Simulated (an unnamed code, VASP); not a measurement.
Li in VASP and in the unnamed code

INCAR

```
PREC = Accurate
ENCUT = 520
EDIFF = 1E-8
ISMEAR = -1
SIGMA = 0.05
LREAL = False
LASPH = True
NELM = 60
ALGO = Normal
ISIF = 2
LWAVE = False
LCHARG = False
GGA = CA
LEFG = True
NBANDS = 8
```

File KPOINTS:

```
regular mesh
0
Gamma
  13 13 13
```

POSCAR

```
Li
1.0
   -1.7325000000      1.7325000000      1.7500000000
    1.7325000000     -1.7325000000      1.7500000000
    1.7325000000      1.7325000000     -1.7500000000
Li
1
Direct
    0.0000000000      0.0000000000      0.0000000000
```

Input for the unnamed code:

```yaml
crystal:
  lattice:
    - [-1.7325, 1.7325, 1.75]
    - [1.7325, -1.7325, 1.75]
    - [1.7325, 1.7325, -1.75]
  atoms:
    - { symbol: Li, position: [0.0, 0.0, 0.0] }
kpoints:
  mp_grid: { grid: [13, 13, 13] }
scf:
  occupations: { method: fermi_dirac, width: 0.05 }
hamiltonian:
  xc: lda
  pseudopotentials: { kind: paw }
output:
  forces: true
  stress: true
  eigenvalues: true
  efg: { contact_densities: true }
  write_density: true
  write_potential: true
  elf: true
  volumetric_format: npy
```

Change from the starting cell: equal xx and yy strain of -1 %, PAW files.

Alike in both runs: task electric field gradients; functional LDA; k mesh 13 × 13 × 13; occupations fermi-dirac, width 0.05 eV; no spin polarisation.

```csv
,VASP,unnamed code
version,VASP 6.6.1,unnamed code
potentials or method,"VASP PAW LDA potentials, release 64 (Li_sv)","PAW with the unnamed code's default frozen-core files, scalar-relativistic"
plane-wave cutoff (eV),520,420
valence electrons in the cell,3,3
```

```tsv
	VASP	unnamed code	unnamed code less VASP
Vzz of the field gradient on the site that differs most (V/Å²)	0.0	0.0	-0.01
```

Run times:

- unnamed code: 3.1 s of wall time on 1 thread of an Intel Xeon Platinum 8488C (Sapphire Rapids), started by `dft run input.yaml --threads 1 --pin off --max-ram 3072MiB --backend cpu --events-out ev --progress --plain --runs-dir out`.

Each run was timed once on a shared host, so it is rough. A run may also have computed things that aren't shown. The unnamed code was a development build.
